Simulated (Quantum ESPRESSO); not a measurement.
The system is TiMo.

```
Mo Ti
1.0
     1.59357   -2.36042    0.00000
     1.59357    2.36042    0.00000
     0.00000    0.00000    4.25072
Mo Ti
1 1
Direct
  0.00000 0.00000 0.00000
  0.50000 0.50000 0.50000
```

The cell comes from a database or a generator and needn't be the stable form of this composition.

- Program: Quantum ESPRESSO 7.5
- Task: phonons
- Functional: PBEsol
- Potentials or basis: GBRV 1.5 PBEsol
- Cutoff: 612 eV
- Density cutoff: 4898 eV
- k mesh: 10 × 10 × 6
- Occupations: cold, width 0.2 eV
- Spin: no spin polarisation
- Mixing beta: 0.5
- Most SCF iterations: 120
- SCF threshold: 4e-10 Ry

The cell and the atoms were relaxed first, to 15.36 Å³/atom (a = 2.791 Å, b = 2.791 Å, c = 4.236 Å, α = 90.00°, β = 90.00°, γ = 111.37°), and the response was taken there.

Question: Which optical modes does the crystal have at the zone centre, and which show in infrared and Raman spectra?

Answer: The optical modes are B3u + B1u + B2u. Infrared active: B3u + B1u + B2u. None is Raman active.

Optical modes at Γ, degenerate ones joined:
| cm⁻¹ | components | symmetry | active in |
| --- | --- | --- | --- |
| 169 | 1 | B3u | IR |
| 219 | 1 | B1u | IR |
| 227 | 1 | B2u | IR |

Caveat: the mesh is thin for the phonons of a metal.

Timing: the PBEsol phonon run behind this needed 20 min of wall time on one thread of Arm Neoverse V1. The host was shared with other jobs, which can slow a run.
